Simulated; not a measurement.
**Charge transition levels of the Mn on the Ga site in GaN, term by term**

Level of theory: DFT PBE, scalar-relativistic, plane waves, PAW. Run with 420 eV cutoff, 2×2×2 k-mesh, Gaussian smearing of 0.01 eV, collinear spin.

Host crystal, relaxed:

```
Ga N
1.0
     3.21837    0.00000    0.00000
    -1.60919    2.78719    0.00000
     0.00000    0.00000    5.24317
Ga N
2 2
Direct
  0.66667 0.33333 0.49913
  0.33333 0.66667 0.99913
  0.66667 0.33333 0.87587
  0.33333 0.66667 0.37587
```

The Mn on the Ga site was set at (0.667, 0.333, 0.499) of the host cell, in a supercell of 72 sites (847 Å³), relaxed at fixed cell in each charge q, from a start with the atoms near it displaced at random. The host's Kohn–Sham gap is 1.71 eV and its static dielectric constant 10.9 (mean). For each charge: the supercell's free energy over the neutral one with q electrons exchanged at the valence band top, F(q) − F(0) + qE_v; the image-charge term; and the term that aligns the potential far from the defect with the host's.

```csv
q,F(q) − F(0) + qE_v (eV),image charge (eV),alignment (eV)
0,0.000,0.000,0.000
-1,1.393,0.199,-0.044
```

Task: Add the terms and find the levels between neighbouring charges, ε(q/q′) = [A(q′) − A(q)]/(q − q′), with and without the two corrections.

Result: A(q): 0.000 eV for 0, 1.549 eV for -1.
| level | corrected (eV over E_v) | uncorrected (eV) |
| --- | --- | --- |
| (0/-1) | 1.55 | 1.39 |

As a check, a point charge in a simple cubic cell of this volume has q²αe²/(2εL) = 0.198 q² eV (e² = 14.40 eV Å, α = 2.837, L = 9.46 Å); the shape of the real cell and the anisotropy of ε can change it somewhat. The term grows as q², so it pushes donor levels down and acceptor levels up.

Task: Which of these charges is lowest with the Fermi level at the valence band top, at mid-gap and at the conduction band bottom?

Result: The line A(q) + qE_F that lies lowest gives the charge: 0 at E_F = 0.00 eV, 0 at E_F = 0.86 eV, -1 at E_F = 1.71 eV. In charge 0 the cell has partly filled levels, from a carrier spread over the host's bands, a defect level that the small cell broadens into a band, or a degenerate defect level, so the levels beside it are doubtful. Charges beyond those computed could lie lower near the band edges.

Task: The neutral defect forms at 1.72 eV with atoms taken from and returned to the elements. What are the formation energies at those three Fermi levels, and what share of sites would hold the defect at 1200 K with E_F at mid-gap, if the host still stood at that temperature?

Result: E_f = E_f(0) + A(q) + qE_F = 1.72, 1.72, 1.56 eV. In the dilute limit the share is exp(−E_f/k_BT) = exp(−1.721/0.1034) = 5.9×10⁻⁸, leaving out degeneracy and vibrational entropy. Both elements stand at their elemental potentials, a limit that the host or competing compounds often put out of reach. The small cell and the narrow Kohn–Sham gap leave errors of tenths of an eV or more, which change the share by orders of magnitude.

Cost: 3 runs of about 88 core-minutes in all, on Intel Xeon 6975P-C (Granite Rapids) (shared hosts).